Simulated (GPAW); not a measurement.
Crystal: W.

```xyz
1
Lattice="0.0000 2.0300 2.0300 2.0300 0.0000 2.0300 2.0300 2.0300 0.0000" Properties=species:S:1:pos:R:3 pbc="T T T"
W     0.0000    0.0000    0.0000
```

This isn't the form of W at room conditions, which is bcc.

```yaml
Program: GPAW 26.7.0
Task: relaxation of cell and atoms
Functional: r2SCAN
Dispersion: D3(BJ)
Potentials_or_basis: GPAW PAW data sets (gpaw-data 1.2.1)
Cutoff: 600 eV
Basis: pw
k_mesh: 11 × 11 × 11
Occupations: fermi-dirac, width 0.05 eV
Spin: no spin polarisation
```

At the start: pressure -11.1 GPa; volume 16.73 Å³/atom.

Q: Where does the relaxation end?

A: Over 3 steps the energy falls by 24.4 meV/atom and the volume is 16.08 Å³/atom (-3.9 %); space group Fm-3m (No. 225, to 0.05 Å).

The path:
| step | energy change (eV) | largest force (eV/Å) | pressure (GPa) | volume (Å³) |
| --- | --- | --- | --- | --- |
| 1 | 0.0000 | 0.0000 | -11.15 | 16.73 |
| 2 | -0.0228 | 0.0000 | 3.11 | 15.92 |
| 3 | -0.0244 | 0.0000 | -0.16 | 16.08 |

Final structure:
```yaml
crystal:
  lattice:
    - [0.00000, 2.00349, 2.00349]
    - [2.00349, 0.00000, 2.00349]
    - [2.00349, 2.00349, 0.00000]
  atoms:
    - { symbol: W, position: [0.00000, 0.00000, 0.00000] }
```

Caveat: the real-space grid changes only in steps as the cell moves; the PAW data sets were made with another functional, which shifts forces and pressure a little; pairwise dispersion overbinds metals, which lowers pressure and volume.

Timing: the r2SCAN+D3(BJ) cell relaxation behind this needed 3.6 min of wall time on one thread of Arm Neoverse N1. The host was shared, so the time is rough.
